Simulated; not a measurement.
# Ti2GeC (P6_3/mmc): single point with PBE0

Aim: the single point of Ti2GeC with PBE0.

Program: an electronic-structure code. These are calculated values, not measurements. Logs are shortened: lines on timing, memory, paths and dates and some standing lists are left out, and cuts for length are marked.

## (1) The crystal as given

The structure is hexagonal, space group P6_3/mmc (No. 194). Conventional cell: a = 3.087 Å, b = 3.087 Å, c = 12.916 Å, α = 90.00°, β = 90.00°, γ = 120.00°. Ge (site symmetry -6m2) is surrounded by 6 Ti at 2.74 Å and 6 Ge at 3.09 Å. Ti (site symmetry 3m) has 3 C at 2.12 Å as nearest neighbours. C (site symmetry -3m) has 6 Ti at 2.12 Å as nearest neighbours.

The cell is a database's computed one.

## (2) Single point, PBE0

input

```
crystal:
  lattice:
    - [3.0872933698, 0.0, 0.0]
    - [-1.5436466849, 2.6736744872, 0.0]
    - [0.0, 0.0, 12.91561085]
  atoms:
    - { symbol: Ge, position: [0.3333333333, 0.6666666667, 0.75] }
    - { symbol: Ge, position: [0.6666666667, 0.3333333333, 0.25] }
    - { symbol: Ti, position: [0.6666666667, 0.3333333333, 0.91065908] }
    - { symbol: Ti, position: [0.3333333333, 0.6666666667, 0.08934092] }
    - { symbol: Ti, position: [0.3333333333, 0.6666666667, 0.41065908] }
    - { symbol: Ti, position: [0.6666666667, 0.3333333333, 0.58934092] }
    - { symbol: C, position: [0.0, 0.0, 0.0] }
    - { symbol: C, position: [0.0, 0.0, 0.5] }
hamiltonian:
  xc: pbe0
  pseudopotentials: { kind: paw }
kpoints:
  mp_grid: { grid: [8, 8, 2] }
scf:
  occupations: { method: fermi_dirac, width: 0.05 }
output:
  forces: true
  stress: true
  eigenvalues: true
```

Potentials or basis: built-in PAW.

Log:

```text
Warning: output.stress: scf.convergence.dr2_threshold = 1e-7 eV (the SCF's general default) is looser than the 8e-10 eV advised for a printed stress (1e-10 eV for each atom of the cell: 8). What an SCF threshold leaves in a stress goes as its square root, and in the free energy as the threshold itself, and one threshold admits the most on a small cell: of the crystals measured, under no hybrid functional and no lock of the moments, on runs that ended without the residual-converged pass, on stresses that held no estimate of that error, the worst erred by over 100 MPa in a component at 1e-7 eV an atom and by under 5 at 1e-10. Set scf.convergence.dr2_threshold to 8e-10 eV or tighter. The threshold is an SCF's pass mark: one that does not reach it within its budget of iterations ends unconverged, or closes short of it on a stop that the run arms, and scf.convergence.dr2_threshold's page says what that costs each kind of run
Warning: output.stress: scf.exx.energy_threshold = 1e-6 eV is looser than the 8e-8 eV advised for a stress under a hybrid functional (1e-8 eV for each atom of the cell: 8). Every SCF of the exchange loop can meet its threshold on dr2 while the loop round them stops early: no threshold on dr2 bounds what that leaves in the stress. Set scf.exx.energy_threshold to 8e-8 eV or tighter. The threshold is the loop's pass mark: a loop that does not reach it within its budget of cycles ends unconverged, and scf.exx.energy_threshold's page has the law
GPUs: using 1 of 1 available (devices: 1).
Engine: dft, x86_64-unknown-linux-gnu
Pseudopotentials: kind: paw
Pseudopotential: Ge, paw, valence charge 14, recommended cutoff 420 eV (normal), Ge.paw
Pseudopotential: Ti, paw, valence charge 12, recommended cutoff 420 eV (normal), Ti.paw
Pseudopotential: C, paw, valence charge 4, recommended cutoff 420 eV (normal), C.paw
Functional definition: PBE0
  parameter a = 0.25
  parameter kappa = 0.804
  parameter beta = 0.06672455060314922
  exchange = (1 - a)*pbe_x(kappa = kappa, mu = beta*pi^2/3) + a*exact_x
  correlation = pbe_c(beta = beta)
device memory: the entry about to start is reckoned to put 1.8 GiB on a device that reports 43.9 GiB free (of which the cap on the GPU budget leaves the run 18.0 GiB)
GPU FFT provider: cuFFT
GPU libraries: cuBLAS 13.8.2, cuFFT 12.4.0, cuSOLVER 12.3.4
Crystal: 8 atoms, lattice volume = 106.611 Å³
Basis set: ecut = 420 eV, 2059 PW (Γ), exchange–correlation on 48×48×180 points (8 copies of the dense FFT grid, shifted against one another)
Bands: 51, of which v1, the nominal top of the filled ones, is band 42 counted from 1 (41 counted from 0)
Symmetry: 24 space group operations
Space group: P63/mmc (ITA 194), of the structure as read, at distance tolerance 4.7e-5 Å
k-points: 20 of 128
Non-local potential: Ge, projectors of the file, l = 0: 2, l = 1: 2, l = 2: 3, l = 3: 1
Non-local potential: Ti, projectors of the file, l = 0: 3, l = 1: 2, l = 2: 3, l = 3: 1
Non-local potential: C, projectors of the file, l = 0: 2, l = 1: 2, l = 2: 1
PAW form: soft (Blöchl's): semilocal exchange-correlation on the pseudo side does not see the compensation charge
PAW frozen core: Ge, regenerated for the run's functional, and the local potential with it (the file was generated under x = pbe(κ = 0.804, μ = 0.2195149727645171), c = pbe(β = 0.06672455060314922))
PAW frozen core: Ti, regenerated for the run's functional, and the local potential with it (the file was generated under x = pbe(κ = 0.804, μ = 0.2195149727645171), c = pbe(β = 0.06672455060314922))
PAW frozen core: C, regenerated for the run's functional, and the local potential with it (the file was generated under x = pbe(κ = 0.804, μ = 0.2195149727645171), c = pbe(β = 0.06672455060314922))
PAW one-centre angular grid: Ge, 590 points (default); XC on 64 Gauss nodes
PAW one-centre angular grid: Ti, 590 points (default); XC on 64 Gauss nodes
PAW one-centre angular grid: C, 110 points (default); XC on 64 Gauss nodes
Initial density: superposition of atomic densities (neutral atoms: chi_scale 0, normalization atom), corrected by the library's trained network
Initial wavefunctions: pseudopotential atomic-orbital guess
GPU buffer pool allocated for 51840 grid points (all kernels)
GPU transforms: local potential and band sums: pruned to the plane-wave sphere, on 24×24×90
Functional: x = pbe(κ = 0.804, μ = 0.2195149727645171), c = pbe(β = 0.06672455060314922), warm-up for x = 0.75 pbe(κ = 0.804, μ = 0.2195149727645171) + 0.25 exact, c = pbe(β = 0.06672455060314922)
SCF iter   1: F=—  HF=-19097.072745 eV  |F-HF|=—  |Δ(HF+E_count)|=         —  Δρ=3.37e-3  dr2=3.99e-2  ethr=1.77e-3  ⟨swp⟩=5.0  Hψ=4007  notcnv=0
preconditioner: auto → Kerker (q_TF=auto, 2.622 Å⁻¹)  [metal: Δε(μ)=0.018 eV  Ē_g=13.704 eV  σ=0.050 eV  W_gap=0.09  n_scr=40 (ndim 8)  ℏωp=25.9 eV  f_vac=0.000  D(μ)=5.41/eV (n_scr^D=54)]
SCF iter   2: F=—  HF=-19097.070938 eV  |F-HF|=—  |Δ(HF+E_count)|=   1.81e-3  Δρ=2.03e-3  dr2=1.97e-2  ethr=4.75e-5  ⟨swp⟩=3.2  Hψ=1983  notcnv=0
[... 93 lines left out ...]
hybrid outer 4: dexx = +3.629e-5 eV, tail = 1.79e-6 eV, Δε = 5.83e-2 eV (about 1.08e-2 eV left of the loop's levels), ΔF = 1.82e-3 eV/Å (tail 3.39e-4)
GPU FFT provider: cuFFT
GPU libraries: cuBLAS 13.8.2, cuFFT 12.4.0, cuSOLVER 12.3.4
GPU buffer pool allocated for 51840 grid points (all kernels)
GPU transforms: local potential and band sums: pruned to the plane-wave sphere, on 24×24×90
Exchange kernel: α = 0.2500, full range, Wigner–Seitz truncation, v(0) = 19640.6389 eV·Å³, q-mesh 8×8×2, nearest image of the exchange supercell L = 24.70 Å, pair-density grid 15×15×60, without the augmentation charges, whose exchange is taken in its separable form by FFT convolution over the k-point mesh (sized by the pseudopotential files, 18×18×90 at the most), smooth part of the exact exchange by density-matrix convolution in up to 7.11 GiB of GPU memory as planned if the GPU has room (build and FFT work areas not counted)
Frozen-core exchange: fock
SCF iter   1: F=—  HF=-19097.662162 eV  |F-HF|=—  |Δ(HF+E_count)|=         —  Δρ=8.62e-7  dr2=1.38e-9  ethr=1.11e-10  ⟨swp⟩=9.5  Hψ=2914  notcnv=0
preconditioner: auto → none  [insulator: Δε(μ)=0.268 eV  Ē_g=8.139 eV  σ=0.050 eV  W_gap=0.71  n_scr=40 (ndim 8)  ℏωp=20.3 eV  f_vac=0.000  D(μ)=1.02/eV (n_scr^D=4)]
SCF iter   2: F=—  HF=-19097.662162 eV  |F-HF|=—  |Δ(HF+E_count)|=   2.25e-9  Δρ=4.52e-7  dr2=3.63e-10  ethr=1.35e-12 (applied; sched 1.00e-12)  ⟨swp⟩=4.8  Hψ=2380  notcnv=0
SCF iter   3: F=-19097.662162 eV  HF=-19097.662162 eV  |F-HF|=1.06e-10  |Δ(HF+E_count)|=  6.95e-10  Δρ=2.45e-7  dr2=1.73e-10  ethr=1.17e-12 (applied; sched 1.00e-12)  ⟨swp⟩=4.0  Hψ=2020  notcnv=0
SCF 6 converged in 3 iterations: F = -19097.662162 eV  dr2 = 1.73e-10
  Residual-converged pass: ⟨swp⟩=3.1  Hψ=2251  notcnv=0  max |occ|·‖R‖ = 2.7e-7 eV (tolerance 2.7e-7 eV)  dr2=1.77e-10  dr2_onsite=9.74e-12  max |Δocc| = 1.7e-12
hybrid outer 5: dexx = +5.210e-9 eV, tail = 3.76e-10 eV, Δε = 2.39e-4 eV (about 4.15e-5 eV left of the loop's levels), ΔF = 5.00e-6 eV/Å (tail 4.16e-5)
hybrid SCF converged: 5 outer / 36 inner (+10 warm-up), last move |dexx| = 5.21e-9 eV, tail = 3.76e-10 eV
Stability not checked: this state was not tested for a lower state beside it, because the functional holds exact exchange (a hybrid, or Hartree-Fock), whose exchange loop this test does not read (fock_operator; see scf.lower_state_search)
Free energy (F): -19097.662162 eV
Frozen-core exchange: fock
Harris-Foulkes:  -19097.662162 eV  (|F-HF|=1.06e-10)
Internal energy: -19097.653221 eV  (E = F + TS)
E sigma→0 (E₀):  -19097.657691 eV
Entropy (-TS):   -0.008941 eV (-1.118 meV/atom)
Fermi energy:    14.361521 eV
--- Per-component energies (eV) ---
  E_band       = -932.486389
  E_kinetic    = 1493.980391
  E_local      = -7227.988216  (includes V_loc(G=0)·N_el)
  E_nonlocal   = 905.364697
  E_hartree    = 3090.489783
  E_xc         = -499.302518
  E_vxc        = -578.058029  (∫ρ·V_xc dr)
  E_exx        = -319.424596  (= α·E_x^exact, valence–valence)
  E_paw        = -8247.874234  (= ΣΔE_a)
  E_vpaw       = -1067.917118  (= ΣTr[D̂ρ^β])
  E_aug_tail   = 0.001416  (compensation charges beyond the density's cutoff)
  E_ewald      = -8291.389007
  E_core_change = -1.510936  (= ΣΔE_core)
  E_smearing   = -0.008941  (= −TS)
  E_closure    = -0.000001  (closes the sum)
  Σ components = -19097.662162   (vs F -19097.662162, Δ=3.64e-12)
--- Forces (eV/Å), atoms counted from 1 ---
  atom   1  Ge     0.00000000     0.00000000     0.00000000
  atom   2  Ge    -0.00000000     0.00000000    -0.00000000
  atom   3  Ti     0.00000000     0.00000000     0.24369947
  atom   4  Ti    -0.00000000    -0.00000000    -0.24369947
  atom   5  Ti    -0.00000000    -0.00000000     0.24369947
  atom   6  Ti     0.00000000     0.00000000    -0.24369947
  atom   7  C      0.00000000     0.00000000     0.00000000
  atom   8  C      0.00000000    -0.00000000    -0.00000000
  max |Σ_I F_I| component: 2.78e-17 eV/Å
--- Stress (GPa, compression-positive) ---
       -4.554007       0.000000       0.000000
        0.000000      -4.554007       0.000000
        0.000000       0.000000      -2.142725
  P = ⅓ Tr σ = -3.7502 GPa (-37.502 kbar)
--- Band table (eV; the first three rows and the last of 20) ---
  k-point 0: bands = ["-48.0021", "-48.0018", "-47.9321", "-47.9318", "-22.9082", "-22.8983", "-22.5128", "-22.5004", "-22.4347", "-22.4347", "-22.4345", "-22.4345", "-22.3887", "-22.3887", "-22.3879", "-22.3879", "-14.0966", "-14.0966", "-14.0966", "-14.0966", "-13.9535", "-13.9534", "-13.9504", "-13.9504", "-13.9504", "-13.9504", "-0.1105", "0.4886", "1.0404", "2.0353", "6.6148", "8.1473", "9.6663", "10.6116", "10.6116", "10.6609", "10.6609", "11.5973", "14.5820", "15.3470", "15.3470", "15.4944", "15.5110", "15.5110", "16.1914", "16.1914", "16.4839", "16.4839", "17.4870", "17.4870", "17.6155"]
  k-point 1: bands = ["-48.0020", "-48.0020", "-47.9320", "-47.9320", "-22.9035", "-22.9035", "-22.5066", "-22.5066", "-22.4346", "-22.4346", "-22.4346", "-22.4346", "-22.3883", "-22.3883", "-22.3883", "-22.3883", "-14.0966", "-14.0966", "-14.0966", "-14.0966", "-13.9534", "-13.9534", "-13.9504", "-13.9504", "-13.9504", "-13.9504", "0.0971", "0.0971", "1.6142", "1.6142", "7.2375", "7.2375", "10.6360", "10.6360", "10.6360", "10.6360", "10.7216", "10.7216", "15.1330", "15.1330", "15.4267", "15.4267", "15.4267", "15.4267", "16.3236", "16.3236", "16.3236", "16.3236", "17.5550", "17.5550", "17.5550"]
  k-point 2: bands = ["-47.9928", "-47.9925", "-47.9273", "-47.9270", "-22.8915", "-22.8821", "-22.5454", "-22.5378", "-22.4662", "-22.4617", "-22.4554", "-22.4552", "-22.4343", "-22.4333", "-22.3925", "-22.3924", "-14.0984", "-14.0983", "-14.0870", "-14.0869", "-13.9554", "-13.9553", "-13.9515", "-13.9515", "-13.9475", "-13.9474", "0.2093", "0.7153", "1.3777", "2.2062", "7.0086", "8.4590", "9.1973", "10.1697", "10.6611", "10.7000", "10.8476", "11.5535", "14.1210", "14.1605", "14.7417", "15.4193", "15.5909", "15.6295", "15.7539", "15.9692", "16.3900", "16.4266", "17.4750", "17.5034", "17.7046"]
  k-point 19: bands = ["-47.9186", "-47.9186", "-47.9087", "-47.9087", "-22.8162", "-22.8162", "-22.7887", "-22.7887", "-22.7104", "-22.7104", "-22.6003", "-22.6003", "-22.5153", "-22.5153", "-22.5050", "-22.5050", "-14.0812", "-14.0812", "-14.0531", "-14.0531", "-13.9779", "-13.9779", "-13.9686", "-13.9686", "-13.9093", "-13.9093", "2.2079", "2.2079", "5.8587", "5.8587", "8.2506", "8.2506", "9.0942", "9.0942", "9.5029", "9.5029", "10.3023", "10.3023", "11.0862", "11.0862", "11.3228", "11.3228", "14.0669", "14.0669", "15.9715", "15.9715", "17.3572", "17.3572", "17.6249", "17.6249", "17.9140"]
```

Wall time 85 s (1 × NVIDIA H100 80GB HBM3 with 2 threads of AMD EPYC 7R13 (Zen 3), shared host); peak memory 4.3 GiB.

Results:

```
Free energy            : -19097.6622 eV
Pressure               : -3.8 GPa
Largest force          : 0.244 eV/Å
Band gap on the k mesh : none (metal or under the smearing width)
```

Forces in eV/Å, atoms in the order of the input:
```
Ge   0.000  0.000  0.000
Ge   0.000  0.000  0.000
Ti   0.000  0.000  0.244
Ti   0.000  0.000 -0.244
Ti   0.000  0.000  0.244
Ti   0.000  0.000 -0.244
C    0.000  0.000  0.000
C    0.000  0.000  0.000
```

Caveat: the PAW data sets come from PBE, with cores solved anew for the run's functional, which leaves a small shift of forces and pressure; the thresholds are loose for stress.
